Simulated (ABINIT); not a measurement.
# Bi (Im-3m) in ABINIT: a series of runs, part 2 of 2

ABINIT 10.8.3 (patched build).

## Step 4: Equation of state, AM05+D4

The input, run.py:

```python
import json, os
import numpy as np
from ase.eos import EquationOfState
from ase.units import GPa
from ase.calculators.mixing import SumCalculator
from dftd4.ase import DFTD4
from ase.calculators.abinit import Abinit, AbinitProfile
from ase import Atoms

atoms = Atoms(['Bi'],
              cell=[[-1.9814305318, 1.9814305318, 1.9814305318], [1.9814305318, -1.9814305318, 1.9814305318], [1.9814305318, 1.9814305318, -1.9814305318]],
              scaled_positions=[[0.0, 0.0, 0.0]],
              pbc=True)

profile = AbinitProfile(command='abinit', pp_paths=[os.path.abspath('pseudos')])
params = dict(
    pps='pawxml', xc='PBE',
    ecut=408.1708,
    pawecutdg=816.3416,
    kptopt=1,
    ngkpt=[9, 9, 9],
    nshiftk=1,
    shiftk=[0.0, 0.0, 0.0],
    ixc=-120135,
    nband=12,
    occopt=3,
    tsmear=0.05,
    nstep=100,
    tolvrs=1e-09,
    prtwf=0,
    prtden=0,
)

cell0 = atoms.cell.copy()
volumes, energies = [], []
for i, x in enumerate([0.94, 0.96, 0.98, 1.0, 1.02, 1.04, 1.06]):
    atoms.set_cell(cell0 * x ** (1 / 3), scale_atoms=True)
    atoms.calc = SumCalculator([Abinit(profile=profile, directory=f'v{i}', **params), DFTD4(method='am05')])
    volumes.append(atoms.get_volume() / len(atoms))
    dft, disp = atoms.calc.mixer.calcs
    energies.append((dft.get_property('free_energy', atoms) + disp.get_property('energy', atoms)) / len(atoms))
    print(f'{x:5.2f} {volumes[-1]:10.5f} A^3/atom {energies[-1]:14.6f} eV/atom', flush=True)
    json.dump(dict(volumes=volumes, energies=energies), open('results.json', 'w'))
v0, e0, b0 = EquationOfState(volumes, energies, eos='birchmurnaghan').fit()
print(f'V0 {v0:.4f} A^3/atom  E0 {e0:.6f} eV/atom  B0 {b0 / GPa:.2f} GPa')
```

Potentials or basis: JTH PAW PBE v2.0.

The run is started by

```
$ python run.py
```

The program printed:

```text
0.94   29.24990 A^3/atom   -1964.740235 eV/atom
 0.96   29.87224 A^3/atom   -1964.737047 eV/atom
 0.98   30.49458 A^3/atom   -1964.731349 eV/atom
 1.00   31.11692 A^3/atom   -1964.718277 eV/atom
 1.02   31.73925 A^3/atom   -1964.702533 eV/atom
 1.04   32.36159 A^3/atom   -1964.685255 eV/atom
 1.06   32.98393 A^3/atom   -1964.663131 eV/atom
V0 29.2953 A^3/atom  E0 -1964.740100 eV/atom  B0 70.12 GPa
```

abinit.in:

```text
ecut 408.1708 eV
ixc -120135
kptopt 1
natom 1
nband 12
ngkpt
9 9 9
nshiftk 1
nsppol 1
nstep 100
occopt 3
pawecutdg 816.3416 eV
prtden 0
prtwf 0
shiftk
0.0 0.0 0.0
tolvrs 1e-09
tsmear 0.05 eV
#Definition of the unit cell
acell
1.00000000000000 1.00000000000000 1.00000000000000 Angstrom
rprim
-2.02029197696215 2.02029197696215 2.02029197696215
2.02029197696215 -2.02029197696215 2.02029197696215
2.02029197696215 2.02029197696215 -2.02029197696215
chkprim 0 # Allow non-primitive cells
#Definition of the atom types
ntypat 1
znucl 83
#Enumerate different atomic species
typat
 1
pseudos "./pseudos/Bi.GGA_PBE-JTH.xml"
#Definition of the atoms
xcart
0.00000000000000 0.00000000000000 0.00000000000000
chkexit 1 # abinit.exit file in the running directory terminates after the current SCF
```

abinit.abo:

```text
.Version 10.8.3 of ABINIT
 Symmetries : space group Im -3 m (#229); Bravais cI (body-center cubic)
================================================================================
 Values of the parameters that define the memory need of the present run
     intxc =       0    ionmov =       0      iscf =      17    lmnmax =      18
     lnmax =       6     mgfft =      24  mpssoang =       3    mqgrid =    3001
     natom =       1  nloc_mem =       2    nspden =       1   nspinor =       1
    nsppol =       1      nsym =      48    n1xccc =       1    ntypat =       1
    occopt =       3   xclevel =       2
       mpw =         630          nfft =       13824          nkpt =          35
 PAW method is used; the additional fine FFT grid is defined by:
   mgfftf=        36    nfftf =     46656
================================================================================
================================================================================

--------------------------------------------------------------------------------
------------- Echo of variables that govern the present computation ------------
--------------------------------------------------------------------------------
 -outvars: echo values of preprocessed input variables --------
            acell      1.8897261259E+00  1.8897261259E+00  1.8897261259E+00 Bohr
              amu      2.08980370E+02
          chkexit           1
          chkprim           0
             ecut      1.50000002E+01 Hartree
              ixc     -120135
         kptrlatt        9    0    0      0    9    0      0    0    9
          kptrlen      5.95135893E+01
            natom           1
            nband          12
[... 175 lines left out ...]
...

--- !EnergyTermsDC
iteration_state     : {dtset: 1, }
comment             : '"Double-counting" decomposition of free energy'
band_energy         : -5.54474399776092E+00
Ewald energy        : -5.36190896093647E+01
psp_core            :  1.88449967229766E+00
xc_dc               : -1.78375009795905E+01
PAW spherical_terms :  2.92802994753578E+00
internal            : -7.21888049668827E+01
'-kT*entropy'       : -1.88003471788423E-04
total_energy_dc     : -7.21889929703545E+01
total_energy_dc_eV  : -1.96436257042472E+03
...

--- !EnergyTermsWithPAWCore
iteration_state     : {dtset: 1, }
comment             : 'Components of total free energy, including PAW core contributions'
Total energy        : -2.15200800026936E+04
Total energy DC     : -2.15200800064576E+04
Total energy (eV)   : -5.85591208997708E+05
Total energy DC (eV): -5.85591209100131E+05
...

 Cartesian components of stress tensor (hartree/bohr^3)
  sigma(1 1)=  2.00910155E-04  sigma(3 2)=  0.00000000E+00
  sigma(2 2)=  2.00910155E-04  sigma(3 1)=  0.00000000E+00
  sigma(3 3)=  2.00910155E-04  sigma(2 1)=  0.00000000E+00

-Cartesian components of stress tensor (GPa)         [Pressure= -5.9110E+00 GPa]
- sigma(1 1)=  5.91098082E+00  sigma(3 2)=  0.00000000E+00
- sigma(2 2)=  5.91098082E+00  sigma(3 1)=  0.00000000E+00
- sigma(3 3)=  5.91098082E+00  sigma(2 1)=  0.00000000E+00

== END DATASET(S) ==============================================================
================================================================================

 -outvars: echo values of variables after computation  --------
            acell      1.8897261259E+00  1.8897261259E+00  1.8897261259E+00 Bohr
           etotal     -7.2188992970E+01
            fcart     -0.0000000000E+00 -0.0000000000E+00 -0.0000000000E+00
            rprim     -2.0202919770E+00  2.0202919770E+00  2.0202919770E+00
                       2.0202919770E+00 -2.0202919770E+00  2.0202919770E+00
                       2.0202919770E+00  2.0202919770E+00 -2.0202919770E+00
           strten      2.0091015451E-04  2.0091015451E-04  2.0091015451E-04
                       0.0000000000E+00  0.0000000000E+00  0.0000000000E+00
 Calculation completed.
```

What came out:

| Item | Value |
| --- | --- |
| Equilibrium volume | 29.30 Å³/atom (rough: see the caveat) |
| Bulk modulus | 70 GPa (rough) |

Energy against volume, from the lowest point:
```tsv
volume (Å³/atom)	energy (meV/atom)
29.250	0.00
29.872	3.19
30.495	8.89
31.117	21.96
31.739	37.70
32.362	54.98
32.984	77.10
```

Caveat: the cutoff is too short for stress, so the log's stress isn't used; pressures at fixed basis lie under the slope of the energies; the fit is doubtful: noisy points or a state that changes with volume; the minimum lies near or beyond the end of the volumes run; the log and the count of SCF iterations are those of the last ABINIT call alone; the PAW data sets were made with another functional, which shifts forces and pressure a little; spin-orbit coupling is left out, which moves the levels of the heavy elements.

## Step 5: Equation of state, BLYP+D3

The input, run.abi:

```
# Datasets: one volume each
ndtset 7
getwfk -1
scalecart1 3*0.9795861087
scalecart2 3*0.9864848297
scalecart3 3*0.9932883884
scalecart4 3*1.0000000000
scalecart5 3*1.0066227096
scalecart6 3*1.0131594038
scalecart7 3*1.0196128224

# Pseudopotentials
pp_dirpath "./"
pseudos "Bi.GGA_PBE-JTH.xml"

# Structure
acell 3.4319383527 3.4319383527 3.4319383527 Angstrom
rprim
    -0.5773502692     0.5773502692     0.5773502692
     0.5773502692    -0.5773502692     0.5773502692
     0.5773502692     0.5773502692    -0.5773502692
ntypat 1
znucl 83
natom 1
typat 1
xred
     0.0000000000     0.0000000000     0.0000000000

# Plane-wave basis
ecut 15.0
pawecutdg 30.0

# k points
kptopt 1
ngkpt 9 9 9
nshiftk 1
shiftk 0.0 0.0 0.0

# Exchange and correlation
ixc -106131
vdw_xc 6

# Bands and occupations
nband 12
occopt 3
tsmear 0.05 eV

# SCF cycle
nstep 100
tolvrs 1.0e-9

# Output
iomode 3
prtwf 1
prtden 0
prteig 0
prtebands 0
enunit 1
```

Potentials or basis: JTH PAW PBE v2.0.

The run is started by

```
$ abinit run.abi > log 2>&1
```

run.abo:

```text
.Version 10.8.3 of ABINIT
 DATASET    1 : space group Im -3 m (#229); Bravais cI (body-center cubic)
================================================================================
 Values of the parameters that define the memory need for DATASET  1.
     intxc =       0    ionmov =       0      iscf =      17    lmnmax =      18
     lnmax =       6     mgfft =      24  mpssoang =       3    mqgrid =    3001
     natom =       1  nloc_mem =       2    nspden =       1   nspinor =       1
    nsppol =       1      nsym =      48    n1xccc =       1    ntypat =       1
    occopt =       3   xclevel =       2
       mpw =         563          nfft =       13824          nkpt =          35
 PAW method is used; the additional fine FFT grid is defined by:
   mgfftf=        32    nfftf =     32768
================================================================================
================================================================================
[... 71 lines left out ...]
 DATASET    7 : space group Im -3 m (#229); Bravais cI (body-center cubic)
================================================================================
 Values of the parameters that define the memory need for DATASET  7.
     intxc =       0    ionmov =       0      iscf =      17    lmnmax =      18
     lnmax =       6     mgfft =      24  mpssoang =       3    mqgrid =    3001
     natom =       1  nloc_mem =       2    nspden =       1   nspinor =       1
    nsppol =       1      nsym =      48    n1xccc =       1    ntypat =       1
    occopt =       3   xclevel =       2
       mpw =         630          nfft =       13824          nkpt =          35
 PAW method is used; the additional fine FFT grid is defined by:
   mgfftf=        36    nfftf =     46656
================================================================================
================================================================================

--------------------------------------------------------------------------------
------------- Echo of variables that govern the present computation ------------
--------------------------------------------------------------------------------
 -outvars: echo values of preprocessed input variables --------
            acell      6.4854235676E+00  6.4854235676E+00  6.4854235676E+00 Bohr
              amu      2.08980370E+02
             ecut      1.50000000E+01 Hartree
           enunit           1
           getwfk          -1
              ixc     -106131
           jdtset        1    2    3    4    5    6    7
         kptrlatt        9    0    0      0    9    0      0    0    9
          kptrlen1     5.71772775E+01
          kptrlen2     5.75799477E+01
          kptrlen3     5.79770633E+01
          kptrlen4     5.83688121E+01
          kptrlen5     5.87553718E+01
          kptrlen6     5.91369109E+01
          kptrlen7     5.95135893E+01
            natom           1
            nband          12
           ndtset           7
            ngfft          24      24      24
          ngfftdg1         32      32      32
          ngfftdg2         32      32      32
          ngfftdg3         32      32      32
          ngfftdg4         32      32      32
          ngfftdg5         36      36      36
          ngfftdg6         36      36      36
          ngfftdg7         36      36      36
             nkpt          35
            nstep         100
             nsym          48
           ntypat           1
           occopt           3
        pawecutdg      3.00000000E+01 Hartree
         pawxcdev           0
           prtden           0
        prtebands           0
           prteig           0
            rprim1    -5.6556430356E-01  5.6556430356E-01  5.6556430356E-01
                       5.6556430356E-01 -5.6556430356E-01  5.6556430356E-01
                       5.6556430356E-01  5.6556430356E-01 -5.6556430356E-01
            rprim2    -5.6954728199E-01  5.6954728199E-01  5.6954728199E-01
                       5.6954728199E-01 -5.6954728199E-01  5.6954728199E-01
                       5.6954728199E-01  5.6954728199E-01 -5.6954728199E-01
            rprim3    -5.7347531844E-01  5.7347531844E-01  5.7347531844E-01
                       5.7347531844E-01 -5.7347531844E-01  5.7347531844E-01
                       5.7347531844E-01  5.7347531844E-01 -5.7347531844E-01
            rprim4    -5.7735026920E-01  5.7735026920E-01  5.7735026920E-01
                       5.7735026920E-01 -5.7735026920E-01  5.7735026920E-01
                       5.7735026920E-01  5.7735026920E-01 -5.7735026920E-01
            rprim5    -5.8117389237E-01  5.8117389237E-01  5.8117389237E-01
                       5.8117389237E-01 -5.8117389237E-01  5.8117389237E-01
                       5.8117389237E-01  5.8117389237E-01 -5.8117389237E-01
            rprim6    -5.8494785453E-01  5.8494785453E-01  5.8494785453E-01
                       5.8494785453E-01 -5.8494785453E-01  5.8494785453E-01
                       5.8494785453E-01  5.8494785453E-01 -5.8494785453E-01
            rprim7    -5.8867373749E-01  5.8867373749E-01  5.8867373749E-01
                       5.8867373749E-01 -5.8867373749E-01  5.8867373749E-01
                       5.8867373749E-01  5.8867373749E-01 -5.8867373749E-01
          spgroup         229
           tolvrs      1.00000000E-09
           tsmear      1.83746611E-03 Hartree
            typat      1
           useylm           1
           vdw_xc           6
            znucl       83.00000

================================================================================

 chkinp: Checking input parameters for consistency, jdtset=   1.

 chkinp: Checking input parameters for consistency, jdtset=   2.
[... 36 lines left out ...]
 getcut: wavevector=  0.0000  0.0000  0.0000  ngfft=  32  32  32
         ecut(hartree)=     30.000   => boxcut(ratio)=   2.04488

--- Pseudopotential description ------------------------------------------------
- pspini: atom type   1  psp file is ./Bi.GGA_PBE-JTH.xml
 Pseudopotential format is: paw10
 basis_size (lnmax)=  6 (lmn_size= 18), orbitals=   0   0   1   1   2   2
 Spheres core radius: rc_sph= 2.41230754
 Shapefunction is BESSEL type: shapef(r,l)=aa(1,l)*jl(q(1,l)*r)+aa(2,l)*jl(q(2,l)*r)
 Radius for shape functions =  2.20555141
 Compensation charge density is not taken into account in XC energy/potential

   4.19464370E+02                                ecore*ucvol(ha*bohr**3)
--------------------------------------------------------------------------------

[... 1174 lines left out ...]
-Cartesian components of stress tensor (GPa)         [Pressure= -1.6935E+00 GPa]
- sigma(1 1)=  1.69354206E+00  sigma(3 2)=  0.00000000E+00
- sigma(2 2)=  1.69354206E+00  sigma(3 1)=  0.00000000E+00
- sigma(3 3)=  1.69354206E+00  sigma(2 1)=  0.00000000E+00

== END DATASET(S) ==============================================================
================================================================================

 -outvars: echo values of variables after computation  --------
            acell      6.4854235676E+00  6.4854235676E+00  6.4854235676E+00 Bohr
           etotal1    -7.2047944895E+01
           etotal2    -7.2048680630E+01
           etotal3    -7.2049246781E+01
           etotal4    -7.2049633241E+01
           etotal5    -7.2049869930E+01
           etotal6    -7.2049997226E+01
           etotal7    -7.2049990626E+01
            fcart1    -0.0000000000E+00 -0.0000000000E+00 -0.0000000000E+00
            fcart2    -0.0000000000E+00 -0.0000000000E+00 -0.0000000000E+00
            fcart3    -0.0000000000E+00 -0.0000000000E+00 -0.0000000000E+00
            fcart4    -0.0000000000E+00 -0.0000000000E+00 -0.0000000000E+00
            fcart5    -0.0000000000E+00 -0.0000000000E+00 -0.0000000000E+00
            fcart6    -0.0000000000E+00 -0.0000000000E+00 -0.0000000000E+00
            fcart7    -0.0000000000E+00 -0.0000000000E+00 -0.0000000000E+00
            rprim1    -5.6556430356E-01  5.6556430356E-01  5.6556430356E-01
                       5.6556430356E-01 -5.6556430356E-01  5.6556430356E-01
                       5.6556430356E-01  5.6556430356E-01 -5.6556430356E-01
[... 17 lines left out ...]
                       5.8867373749E-01  5.8867373749E-01 -5.8867373749E-01
           strten1    -1.4745262667E-04 -1.4745262667E-04 -1.4745262667E-04
                       0.0000000000E+00  0.0000000000E+00  0.0000000000E+00
           strten2    -1.0228056337E-04 -1.0228056337E-04 -1.0228056337E-04
                       0.0000000000E+00  0.0000000000E+00  0.0000000000E+00
           strten3    -6.1492217625E-05 -6.1492217625E-05 -6.1492217625E-05
                       0.0000000000E+00  0.0000000000E+00  0.0000000000E+00
           strten4    -2.5778284449E-05 -2.5778284449E-05 -2.5778284449E-05
                       0.0000000000E+00  0.0000000000E+00  0.0000000000E+00
           strten5     5.4668829735E-06  5.4668829735E-06  5.4668829735E-06
                       0.0000000000E+00  0.0000000000E+00  0.0000000000E+00
           strten6     3.3540689958E-05  3.3540689958E-05  3.3540689958E-05
                       0.0000000000E+00  0.0000000000E+00  0.0000000000E+00
           strten7     5.7562324656E-05  5.7562324656E-05  5.7562324656E-05
                       0.0000000000E+00  0.0000000000E+00  0.0000000000E+00
 Calculation completed.
```

Results:

```yaml
Equilibrium_volume: 32.67 Å³/atom
Bulk_modulus: 40 GPa
Pressure_derivative_of_the_bulk_modulus: "5.3 (rough: it moves with the points fitted)"
```

Energy against volume, from the lowest point:
| volume (Å³/atom) | energy (meV/atom) |
| --- | --- |
| 29.250 | 55.85 |
| 29.872 | 35.83 |
| 30.495 | 20.42 |
| 31.117 | 9.90 |
| 31.739 | 3.46 |
| 32.362 | 0.00 |
| 32.984 | 0.18 |

Caveat: the cutoff is too short for stress, so the log's stress isn't used; pressures at fixed basis lie under the slope of the energies; the PAW data sets were made with another functional, which shifts forces and pressure a little; spin-orbit coupling is left out, which moves the levels of the heavy elements.

## Step 6: Equation of state, PBE

The input, run.abi:

```
ndtset 7
getwfk -1
scalecart1 3*0.9795861087
scalecart2 3*0.9864848297
scalecart3 3*0.9932883884
scalecart4 3*1.0000000000
scalecart5 3*1.0066227096
scalecart6 3*1.0131594038
scalecart7 3*1.0196128224

pp_dirpath "./"
pseudos "Bi.GGA_PBE-JTH.xml"

acell 3*1.0 Angstrom
rprim
    -1.9814305318     1.9814305318     1.9814305318
     1.9814305318    -1.9814305318     1.9814305318
     1.9814305318     1.9814305318    -1.9814305318
ntypat 1
znucl 83
natom 1
typat 1
xred
     0.0000000000     0.0000000000     0.0000000000

ecut 21.0
pawecutdg 42.0

kptopt 1
ngkpt 9 9 9
nshiftk 1
shiftk 0.0 0.0 0.0

ixc 11

nband 12
occopt 3
tsmear 0.05 eV

nstep 100
tolvrs 1.0e-9

iomode 3
prtwf 1
prtden 0
prteig 0
prtebands 0
enunit 2
```

Potentials or basis: JTH PAW PBE v2.0.

The run is started by

```
$ abinit run.abi > log 2>&1
```

The run converged. Its results:

```yaml
Equilibrium_volume: 31.62 Å³/atom
Bulk_modulus: 53 GPa
Pressure_derivative_of_the_bulk_modulus: "4.7 (rough: it moves with the points fitted)"
```

Energy against volume, from the lowest point:
| volume (Å³/atom) | energy (meV/atom) |
| --- | --- |
| 29.250 | 33.61 |
| 29.872 | 17.53 |
| 30.495 | 6.90 |
| 31.117 | 1.23 |
| 31.739 | 0.00 |
| 32.362 | 2.70 |
| 32.984 | 8.88 |

Caveat: the cutoff is too short for stress, so the log's stress isn't used; pressures at fixed basis lie under the slope of the energies; spin-orbit coupling is left out, which moves the levels of the heavy elements.

## Step 7: Overview

| task | level | spin | cutoff (eV) | fine-grid cutoff | dispersion computed by | gap on the mesh (eV) | V0 of scaled cells (Å³/atom) | B0 (GPa) |
| --- | --- | --- | --- | --- | --- | --- | --- | --- |
| band structure | PW91 | SOC, no magnetisation | 408 | 816.342 eV | - | none | - | - |
| band structure | BP86 | SOC, no magnetisation | 408 | 816.342 eV | - | none | - | - |
| equation of state | AM05+D4 | off | 408 | 816.342 eV | dftd4 4.3.1 | - | - | - |
| equation of state | BLYP+D3 | off | 408 | 816.342 eV | - | - | 32.67 | 40 |
| equation of state | PBE | off | 571 | 1142.88 eV | - | - | 31.62 | 53 |

Alike in all rows: potentials or basis JTH PAW PBE v2.0; cell as given; k mesh 9 × 9 × 9; smearing fermi-dirac 0.05 eV.

Caveats: the PAW data sets were made with another functional, which shifts forces and pressure a little (some runs); pressures at fixed basis lie under the slope of the energies (some runs); spin-orbit coupling is left out, which moves the levels of the heavy elements (some runs); the fit is doubtful: noisy points or a state that changes with volume (some runs); the minimum lies near or beyond the end of the volumes run (some runs).

Total energies depend on the potentials used, so only differences within one code and one set of settings carry meaning.
